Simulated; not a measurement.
RbIO₃: energy along a strain

RbIO₃, R3m, a = 6.375 Å, c = 7.866 Å (as given, not relaxed at this level: 4.0 GPa, forces to 0.89 eV/Å). The structure is a Materials Project entry; whether it is the stable form wasn't checked. The program: PBE, PAW, 420 eV, Γ-centred 6×6×6 mesh on 5 atoms, Gaussian smearing 0.05 eV; no spin polarisation. Cell vectors (Å): 3.188 1.840 2.622; -3.188 1.840 2.622; 0.000 -3.681 2.622. The cell is strained by x per cent times the pattern (1 0 0 0 0 0) in the order xx yy zz yz xz xy (engineering shears), with fractional coordinates held. y is the free energy over the start, V0 = 18.460 Å³/atom.

```tsv
x (%)	y (meV/atom)
-2.00	?
-1.00	6.18
0.00	0.00
0.50	-2.24
1.50	-5.15
2.00	-5.85
```

**Question.** Fit y = c1 x + c2 x² + c3 x³ to the other rows, get the stiffness along the pattern, and predict the missing energy.

**Answer.** Least squares on the rows shown. y = −5.037 x + 1.114 x² − 0.02883 x³. The clamped-ion stiffness p·C·p = 2 × 11.14 eV × 160.2 / 18.460 Å³ = 193 GPa, which is C11 in these axes (second derivative at the start, which stands under stress). At x = -2.00 the fit asked for gives 14.76 meV/atom. The run gave 14.66 meV/atom, so the fit is 0.10 meV/atom too high, a small miss on the scale of the series. The form still works here, 33 % of the fitted range beyond its end.

Timing: 6 of the runs behind this (PBE single point; inputs of 5 atoms) needed 14 to 30 s of wall time each (median 30 s), on one thread (processor not recorded). The program was a development build.
